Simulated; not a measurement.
CrBr2: the effect of functional

CrBr2:

```
CELL_PARAMETERS angstrom
3.81811 -1.86697 0.00000
3.81811 1.86697 0.00000
-0.74110 0.00000 6.59276
ATOMIC_POSITIONS crystal
Br 0.35423 0.35423 0.76677
Br 0.64577 0.64577 0.23323
Cr 0.00000 0.00000 0.00000
```

The cell is a database's computed one.

The cell isn't the ideal one: volume scaled by 1.06.

Alike in all runs:

* Program: an electronic-structure code
* Task: single point
* Potentials or basis: built-in PAW
* k mesh: 8 × 8 × 4
* Occupations: fermi-dirac, width 0.05 eV
* Spin: collinear spin, ferromagnetic start
* Starting moments: [0.0, 0.0, 3.0] μB

Q: One run gave: gap on the mesh 0.26 eV; pressure -5.6 GPa; largest force 0.90 eV/Å. Which functional did it use?
A. PBEsol
B. LDA
C. r2SCAN

A: B.

```csv
functional,cutoff,gap on the mesh (eV),pressure (GPa),largest force (eV/Å)
LDA,420 eV (not typed: the program's choice for these potentials),0.26,-5.6,0.90
PBEsol,420 eV (not typed: the program's choice for these potentials),0.40,-4.0,0.73
r2SCAN,500 eV (not typed: the program's choice for these potentials),1.07,-2.6,0.47
```

Caveats: the PAW data sets come from PBE, with cores solved anew for the run's functional, which leaves a small shift of forces and pressure; this functional lacks dispersion, which binds the layers, so the pressure and a relaxed spacing across them are unreliable (some runs); the magnetic or orbital state may not be the lowest (some runs).

A k mesh can miss the band edges.

Wall times with 3 atoms in the input: PBEsol single point, 14 s; LDA single point, 14 s; r2SCAN single point, 43 s. They ran on 2 threads of AMD EPYC 7R43 (Zen 3). Launch command: `dft run input.yaml --threads 2 --pin off --max-ram 5632MiB --backend cpu --events-out ev --progress --plain --runs-dir out`. This isn't a like-for-like benchmark. The hosts were shared with other jobs. The program was a development build.
